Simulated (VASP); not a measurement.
BiO: single point with LDA

Crystal: BiO.

```
Bi O
1.0
     1.99990    1.15464    3.12233
    -1.99990    1.15464    3.12233
     0.00000   -2.30928    3.12233
Bi O
1 1
Direct
  0.00727 0.00727 0.00727
  0.26773 0.26773 0.26773
```

The cell comes from a database or a generator and needn't be the stable form of this composition.

```yaml
Program: VASP 6.6.1
Task: single point
Functional: LDA
Potentials_or_basis: VASP PAW LDA potentials, release 64 (Bi_d, O)
Cutoff: 520 eV
k_mesh: 18 × 18 × 18
Occupations: gaussian, width 0.15 eV
Spin: no spin polarisation
```

The pressure is -4.9 GPa. The largest force is 0.038 eV/Å and the band gap on the k mesh is none (metal or under the smearing width).

Forces on the atoms (eV/Å):
```
Bi   0.000  0.000  0.038
O    0.000  0.000 -0.038
```

Stress tensor (GPa, compression positive):
```
-4.99  0.00  0.00
 0.00 -4.99  0.00
 0.00  0.00 -4.77
```

Levels at points of the mesh, in eV from the Fermi level:
```csv
k point,band 6,band 7,band 8,band 9,band 10,band 11,band 12,band 13,band 14,band 15
"(0.00, 0.00, 0.00)",-19.38,-10.27,-4.37,-4.37,-4.11,2.02,2.02,2.33,5.35,9.92
"(0.50, 0.00, 0.00)",-18.64,-11.50,-4.90,-4.68,-4.59,0.20,2.44,2.76,6.63,8.97
"(0.50, 0.50, 0.00)",-18.40,-11.55,-5.77,-5.48,-2.75,-1.97,3.14,3.15,4.48,8.52
"(0.50, 0.50, 0.50)",-18.60,-11.10,-5.16,-4.91,-4.91,0.42,2.23,2.23,6.33,9.60
```

Run time: 4.2 min on 1 thread of Intel(R) Xeon(R) 6975P-C (Granite Rapids) (shared host), peak memory 0.49 GiB.

Caveat: spin-orbit coupling is left out, which moves the levels of the heavy elements; an odd number of electrons without spin polarisation forces a metal; a magnetic or distorted state may lie lower.
